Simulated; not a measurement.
# CuCl: equation of state

An exercise on one series of results from a longer session: the logs are not shown, and one member is left open.

Program: an electronic-structure code. Level of theory: DFT PBE, scalar-relativistic. These are calculated values, not measurements.

## Starting point

Symmetry: P6_3mc, No. 186, hexagonal system. Conventional cell: a = 3.910 Å, b = 3.910 Å, c = 6.420 Å, α = 90.00°, β = 90.00°, γ = 120.00°. Cu (site symmetry 3m) has 4 Cl at 2.38 to 2.47 Å as nearest neighbours. Cl (site symmetry 3m) is surrounded by 4 Cu at 2.38 to 2.47 Å.

As a file:

```xyz
4
Lattice="3.9100 0.0000 0.0000 -1.9550 3.3862 0.0000 0.0000 0.0000 6.4200" Properties=species:S:1:pos:R:3 pbc="T T T"
Cu    0.0000    2.2574    0.0000
Cu    1.9550    1.1287    3.2100
Cl    0.0000    2.2574    2.4717
Cl    1.9550    1.1287    5.6817
```

Atoms are numbered in the order of the input: Cu1, Cu2, Cl3, Cl4.

The first run:

input.yaml reads:

```yaml
crystal:
  lattice:
    - [3.8571559709, 0.0, 0.0]
    - [-1.9285779855, 3.3403950572, 0.0]
    - [0.0, 0.0, 6.3332326069]
  atoms:
    - { symbol: Cu, position: [0.3333333333, 0.6666666667, 0.0] }
    - { symbol: Cu, position: [0.6666666667, 0.3333333333, 0.5] }
    - { symbol: Cl, position: [0.3333333333, 0.6666666667, 0.385] }
    - { symbol: Cl, position: [0.6666666667, 0.3333333333, 0.885] }
kpoints:
  mp_grid: { grid: [12, 12, 7] }
  band_path:
    path:
      - [0.0, 0.0, 0.0]
      - [0.5, 0.0, 0.0]
      - [0.3333333333, 0.3333333333, 0.0]
      - [0.0, 0.0, 0.0]
      - [0.0, 0.0, 0.5]
      - [0.5, 0.0, 0.5]
      - [0.3333333333, 0.3333333333, 0.5]
      - [0.0, 0.0, 0.5]
      - [0.5, 0.0, 0.5]
    npoints: 5
scf:
  occupations: { method: fermi_dirac, width: 0.03 }
hamiltonian:
  xc: pbe
  pseudopotentials: { kind: all_electron, lapw: { basis_error: 0.001 } }
output:
  forces: true
  stress: true
  eigenvalues: true
```

Command:

```
> dft run input.yaml --threads 1 --pin off --max-ram 6144MiB --backend cpu --events-out ev --progress --plain --runs-dir out
```

Steps of the session up to this table: Volume × 0.96, LAPW; Volume × 0.96, PAW; Volume × 0.96, crystal datasets; Volume × 0.99, LAPW; Volume × 0.99, PAW; Volume × 0.99, crystal datasets; Volume × 1.02, LAPW; Volume × 1.02, PAW; Volume × 1.02, crystal datasets; Volume × 1.06, LAPW; Volume × 1.06, PAW; Volume × 1.06, crystal datasets.

One of the session's tables, all rows but one given; the rest of the session is left out.

| method | volume (Å³/atom) | pressure (GPa) | gap on the k mesh (eV) | largest force (eV/Å) |
| --- | --- | --- | --- | --- |
| LAPW | 20.400 | ? | ? | ? |
| LAPW | 21.038 | -2.04 | 0.46 | 0.053 |
| LAPW | 21.675 | -3.07 | 0.41 | 0.029 |
| LAPW | 22.525 | -4.16 | 0.36 | 0.002 |
| PAW | 20.400 | -0.83 | 0.51 | 0.079 |
| PAW | 21.038 | -2.07 | 0.46 | 0.052 |
| PAW | 21.675 | -3.10 | 0.41 | 0.029 |
| PAW | 22.525 | -4.18 | 0.36 | 0.002 |
| crystal datasets | 20.400 | -0.80 | 0.51 | 0.080 |
| crystal datasets | 21.038 | -2.04 | 0.46 | 0.053 |
| crystal datasets | 21.675 | -3.07 | 0.41 | 0.029 |
| crystal datasets | 22.525 | -4.16 | 0.36 | 0.002 |

Q: Estimate the row for LAPW, 20.400 from the others.

**Answer.** pressure (GPa): -0.79; gap on the k mesh (eV): 0.51; largest force (eV/Å): 0.080. In the column «pressure (GPa)» it is the highest.

Caveats from the session: Warnings in the runs' records: crystal datasets made.

Cost: 12 timed runs behind this (inputs of 4 atoms) took 7.6 to 68 s of wall time each (median 23 s), on one thread of Intel Xeon 6975P-C (Granite Rapids). The hosts were shared, so the times are rough. The program was a development build.
